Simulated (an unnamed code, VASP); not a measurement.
**Two plane-wave programs on MnH2O2**

INCAR

```
  PREC = Accurate
  ENCUT = 520
  EDIFF = 1E-7
  ISMEAR = -1
  SIGMA = 0.05
  LREAL = False
  LASPH = True
  NELM = 100
  ALGO = Normal
  ISIF = 2
  LWAVE = False
  LCHARG = False
  ISPIN = 2
  MAGMOM = 4 0 0 0 0
  LORBIT = 11
  LMAXMIX = 4
  GGA = PE
  NBANDS = 26
```

File KPOINTS:

```
Automatic mesh
0
Gamma
  9 9 6
```

The input POSCAR:

```
MnH2O2
1.0
    3.5331348518      0.0000000000      0.0000000000
   -1.7665674260      3.0597845367      0.0000000000
    0.0000000000      0.0000000000      4.3763371854
Mn O H
1 2 2
Direct
    0.3333333333      0.6666666667      0.9772430000
    0.6666666667      0.3333333333      0.2069390000
    0.0000000000      0.0000000000      0.7957940000
    0.6666666667      0.3333333333      0.4254620000
    0.0000000000      0.0000000000      0.0170370000
```

The input input.yaml:

```yaml
crystal:
  lattice:
    - [3.5331348518, 0.0, 0.0]
    - [-1.766567426, 3.0597845367, 0.0]
    - [0.0, 0.0, 4.3763371854]
  atoms:
    - { symbol: Mn, position: [0.3333333333, 0.6666666667, 0.977243], spin: 4.0 }
    - { symbol: O, position: [0.6666666667, 0.3333333333, 0.206939] }
    - { symbol: O, position: [0.0, 0.0, 0.795794] }
    - { symbol: H, position: [0.6666666667, 0.3333333333, 0.425462] }
    - { symbol: H, position: [0.0, 0.0, 0.017037] }
hamiltonian:
  xc: pbe
  pseudopotentials: { kind: paw }
magnetization:
  spin_polarized: true
kpoints:
  mp_grid: { grid: [9, 9, 6] }
scf:
  occupations: { method: fermi_dirac, width: 0.05 }
output:
  forces: true
  stress: true
  eigenvalues: true
```

Change from the starting cell: volume scaled by 0.94.

Alike in both runs: task single point; functional PBE; k mesh 9 × 9 × 6; occupations fermi-dirac, width 0.05 eV; collinear spin, ferromagnetic start.

|  | VASP | unnamed code |
| --- | --- | --- |
| version | VASP 6.6.1 | unnamed code |
| potentials or method | VASP PAW PBE potentials, release 64 (Mn_pv, O, H) | unnamed-code PAW |
| plane-wave cutoff (eV) | 520 | 420 |
| valence electrons in the cell | 27 | 29 |

```tsv
	VASP	unnamed code	unnamed code less VASP
gap on the k mesh at the Fermi level (eV)	0.77	0.75	-0.016
least direct gap on the mesh (eV)	0.86	0.84	-0.017
pressure (GPa)	6.0	5.7	-0.24
largest component of the traceless stress (GPa)	3.44	2.89	-0.549
rms of the force components (eV/Å)	0.538	0.459	-0.0792
net moment per atom (μB)	1.00	1.00	0.000
size of the moment on the site where the two differ most (μB)	4.50	4.04	-0.469
```

Site moments also hang on the region over which each program counts them. Atom by atom the forces differ by 0.079 eV/Å (rms over components). The two sets of potentials don't hold the same shells in valence.

Caveats: a cell with one magnetic atom can't hold antiferromagnetic order, which such compounds often take; forces of over 1 eV/Å show positions far from the minimum, so gaps and moduli don't describe the material at rest; an odd mesh through Γ misses points on the zone boundary, where band edges often lie (VASP); odd divisions of the mesh miss points on the zone boundary, where band edges often lie, so the gap on the mesh can be too wide (unnamed code); the pressure holds a Pulay correction of +0.7 GPa for the finite cutoff (unnamed code).

Time and hardware:

- unnamed code: 17 s of wall time on 2 threads of an Intel Xeon at 2.5 GHz (Skylake/Cascade Lake), started by `dft run input.yaml --threads 2 --pin off --max-ram 5120MiB --backend cpu --events-out ev --progress --plain --runs-dir out`.

Each run was timed once on a host shared with other jobs, which can slow it. A time includes anything else that the run computed. The unnamed code was a development build. These times show the scale of the cost.
